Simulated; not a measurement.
# ScF₃: the change of band gap with volume per atom

Periodic Kohn-Sham DFT of a crystal at fixed atoms; Kohn-Sham levels at symmetry points; band -1 is the highest filled and +1 the lowest empty one at that point, spin up along a +z start moment. The results are calculated, by an electronic-structure code.

Cell of the first row (space group R32, No. 155):
```
CELL_PARAMETERS angstrom
2.77560 1.60250 2.29150
-2.77560 1.60250 2.29150
0.00000 -3.20500 2.29150
ATOMIC_POSITIONS crystal
Sc 0.00000 0.00000 0.00000
F 0.50000 0.27500 0.72500
F 0.72500 0.50000 0.27500
F 0.27500 0.72500 0.50000
```

Settings of every row: method all-electron LAPW; functional PBEsol; relativity scalar; k mesh 8x8x8; filling fermi-dirac; smearing width 0.01 eV; basis error target 0.5 meV/atom; nucleus gaussian.

Atom start moment: 0 on all atoms.

Limits: semilocal functionals tend to give too small a gap.

| row | volume per atom (Å³) | band gap (eV) | smallest direct gap on path (eV) |
| --- | --- | --- | --- |
| 1 | 15.288 | 2.039 | 2.17 |
| 2 | 15.939 | ? | ? |
| 3 | 16.264 | 1.876 | 1.968 |
| 4 | 16.427 | 1.854 | 1.959 |
| 5 | 16.915 | 1.779 | 1.874 |

Question: what band gap should row 2 give?

Worked fit of band gap. Take t = volume per atom − 16, in Å³. The shown rows have t = -0.712, 0.264, 0.427, 0.915. Their means are 0.2235 and 1.887 eV; the sums about the means are S_tt = 1.396 and S_ty = -0.224, whose ratio is the slope. Least squares give band gap = 1.9229 − 0.1604 × t eV. The rows lie off it by 0.002, -0.005, 0.000, 0.003 (root mean square 0.0031 eV). The withheld row has t = -0.061, so the fit gives 1.9229 − 0.1604 × (-0.061) = 1.933 eV.

The calculation gave 1.932 eV. The fit lies 0.001 eV (0.38 % of the column's range) above it, one unit of the last digit.

The other values of row 2: smallest direct gap on path 2.047 eV.

Run times: 5 timed runs behind this (inputs of 4 atoms) took 83 to 96 s of wall time each (median 86 s), on one thread of Arm Neoverse V1. Launch command: `dft run input.yaml --threads 1 --pin off --max-ram 4096MiB --backend cpu --events-out ev --progress --plain --runs-dir out`. The hosts were shared, and the program was a development build.
